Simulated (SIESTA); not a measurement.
# TiNb in SIESTA: the effect of strain zz

The system is TiNb.

```
Nb Ti
1.0
     1.64100   -2.31805    0.00000
     1.64100    2.31805    0.00000
     0.00000    0.00000    4.46011
Nb Ti
1 1
Cartesian
  0.0000 0.0000 0.0000
  1.6410 0.0000 2.2301
```

The cell comes from a database or a generator and needn't be the stable form of this composition.

The cell isn't the ideal one: cell strained along z.

Alike in all runs:

| Item | Value |
| --- | --- |
| Program | SIESTA 5.4.2 |
| Task | band structure |
| Functional | PBEsol |
| Potentials or basis | PseudoDojo 0.4 standard (PBEsol files) |
| Basis | DZP (energy shift 0.003 Ry; two zetas on semicore shells) |
| Grid cutoff | 800 Ry |
| Energy shift | 0.003 Ry |
| k mesh | 10 × 10 × 6 |
| Occupations | fermi-dirac, width 0.05 eV |
| Spin | no spin polarisation |

**Question.** One run gave: pressure -4.9 GPa. Which strain zz did it use?
A. 0
B. 0.02
C. -0.02
D. -0.04
E. 0.04

**Answer.** A.

| strain zz | pressure (GPa) |
| --- | --- |
| -0.04 | 0.7 |
| -0.02 | -2.2 |
| 0 | -4.9 |
| 0.02 | -7.4 |
| 0.04 | -9.6 |

Caveats: the basis of atomic orbitals isn't converged, which shifts pressures, moduli and gaps.

Run times: 5 timed runs behind this (PBEsol band structure; inputs of 2 atoms) needed 76 to 85 s of wall time each (median 84 s), on one thread of Intel Xeon 6975P-C (Granite Rapids). Launch command of the longest: `siesta < TiNb.fdf > TiNb.out 2>&1`. The hosts were shared, so the times are rough.
